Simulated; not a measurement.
The elements of this relaxed crystal are hidden behind letters.

```
lattice vectors (Å)
   2.9370    0.0000    0.0000
   0.0000    2.9370    0.0000
   0.0000    0.0000    3.5055
fractional positions
X 0.0000 0.0000 0.0000
Z 0.5000 0.5000 0.5000
```

Theory: DFT PBE, scalar-relativistic, plane waves, PAW. Settings of the last relaxation (2-atom cell): 420 eV, 20×20×16 k points, Gaussian smearing of 0.10 eV, collinear spin.

| Property | Result |
| --- | --- |
| Space group | P4/mmm (No. 123) |
| Conventional cell | a = 2.937 Å, c = 3.506 Å |
| Volume per atom | 15.12 Å³ |
| Density | 13.73 g/cm³ |
| Energy over the elements | −0.31 eV/atom |
| Gap on the 20×20×16 mesh of the 2-atom cell | 0 eV (a metal) |
| Net moment per atom | 2.20 μB |

Energies are uncorrected and count from the elements' standard states at the same level.

Task: X is a d-block element of period 4 and Z is a d-block element of period 6. Which elements are they?

Result: X = Mn, Z = Pt, so the formula is MnPt, here in the tetragonally distorted caesium chloride type. Density times volume gives a mean mass of 13.73 × 15.12/1.6605 = 125.0 u per atom, and this set has 125.0 u. Mn is surrounded by 8 Pt at 2.72 Å and 4 Mn at 2.94 Å; around Pt lie 8 Mn at 2.72 Å and 4 Pt at 2.94 Å. Other sets within the hints have nearly the same mass, so mass alone doesn't settle it; this one was computed.

These runs have no spin–orbit coupling, which can matter for Pt. Another magnetic order may lie lower. A later test with randomly moved atoms came back to the same energy, though modes that don't fit the test's cell weren't probed.

Wall times with 2 atoms in the input, where recorded: PBE single point, 2.3 s; PBE cell relaxation, 2.6 min. They ran on one thread of AMD EPYC 9R45 (Zen 5). Launch command: `dft run input.yaml --threads 1 --pin off --max-ram 2560MiB --backend cpu --events-out ev --progress --plain --runs-dir out`. This isn't a like-for-like benchmark. The hosts were shared with other jobs. The program was a development build.
